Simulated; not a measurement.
BiO: the effect of target pressure

The system is BiO.

```
Bi O
1.0
     1.99990    1.15464    3.12233
    -1.99990    1.15464    3.12233
     0.00000   -2.30928    3.12233
Bi O
1 1
Direct
  0.00727 0.00727 0.00727
  0.26773 0.26773 0.26773
```

The cell comes from a database or a generator and needn't be the stable form of this composition.

Alike in all runs:

* Program: an electronic-structure code
* Task: relaxation of cell and atoms
* Functional: PBE
* Potentials or basis: built-in PAW
* Cutoff: 420 eV (not typed: the program's choice for these potentials)
* k mesh: 8 × 8 × 8
* Occupations: fermi-dirac, width 0.05 eV
* Spin: no spin polarisation

Each run relaxes the cell or the atoms first.

| target pressure | relaxed volume (Å³/atom) |
| --- | --- |
| 0 GPa | 21.76 |
| 2 GPa | 21.20 |
| 5 GPa | ? |
| 10 GPa | 16.60 |
| 20 GPa | 15.33 |
| 30 GPa | 14.55 |

Task: What does the run with target pressure 5 GPa give?

Result: Relaxed volume 19.84 Å³/atom.

Worked out: A parabola through the other rows of the relaxed volume, of slope -0.468 Å³/atom per GPa there, gives 19.28 Å³/atom, against the run's 19.84.

Caveats: the plane-wave basis is chosen anew once the cell has moved, so the energies of steps on either side of that aren't comparable; an odd number of electrons without spin polarisation forces a metal; a magnetic or distorted state may lie lower; the volume moved by over 15 % (some runs).

Timing: 6 timed runs behind this (PBE cell relaxation; inputs of 2 atoms) took 12 to 41 s of wall time each (median 34 s), on 2 threads of Arm Neoverse V2. Launch command: `dft run input.yaml --threads 2 --pin off --max-ram 5632MiB --backend cpu --events-out ev --progress --plain --runs-dir out`. The hosts were shared, so the times are rough. The program was a development build.
